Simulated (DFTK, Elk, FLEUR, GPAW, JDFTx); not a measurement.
## KF: energy against volume and a worked fit

The structure is cubic, space group Fm-3m (No. 225). Conventional cell: a = 5.344 Å, b = 5.344 Å, c = 5.344 Å, α = 90.00°, β = 90.00°, γ = 90.00°. K (site symmetry m-3m) has 6 F at 2.67 Å as nearest neighbours. F (site symmetry m-3m) is surrounded by 6 K at 2.67 Å.

The cell was scaled at fixed shape and fractions and run with FLEUR, all-electron, FLAPW; PBEsol, k mesh 9 × 9 × 9 on the cell of 2 atoms, fermi-dirac occupations of 0.05 eV, no spin polarisation, no spin-orbit coupling. Energies are those that the program minimises, any entropy of the smearing included.

```csv
V (Å³/atom),energy over the lowest row (meV/atom)
17.9293,3.316
18.3108,0.703
18.6923,0.000
19.0738,0.829
19.4552,3.079
19.8367,?
20.2182,11.294
```

**Question.** Fit the third-order Birch-Murnaghan form, give V0, B0 and B′, and predict the energy left open.

**Answer.** With y = (V0/V)^(2/3), E = E0 + (9 V0 B0/16) [(y - 1)³ B′ + (y - 1)² (6 - 4y)]. Least squares through the rows shown give V0 = 18.6743 Å³/atom, E0 = -0.028 meV, B0 = 33.20 GPa (1 eV/Å³ = 160.218 GPa) and B′ = 4.88, with a largest miss of 0.031 meV. At V = 19.8367 the form with these constants gives 6.632 meV; the run gave 6.614 meV an atom. Other set-ups at this level, from all their volumes (Å³/atom, GPa): DFTK, PseudoDojo SR PBEsol 0.4.1 standard (PBEsol): V0 18.634, B0 33.26; Elk, all-electron APW+lo, large basis: V0 18.681, B0 33.12; GPAW, PAW data sets generated for this functional: V0 18.702, B0 32.83; JDFTx, PseudoDojo-SR-PBEsol-0.4.1-standard with smoothed tails: V0 18.634, B0 33.26.

Wall time of the runs with 2 atoms in the input, where recorded: PBEsol equation of state in GPAW, 1.8 min on one thread of Arm Neoverse V2. The times give a sense of scale. The hosts were shared, so the times are rough.
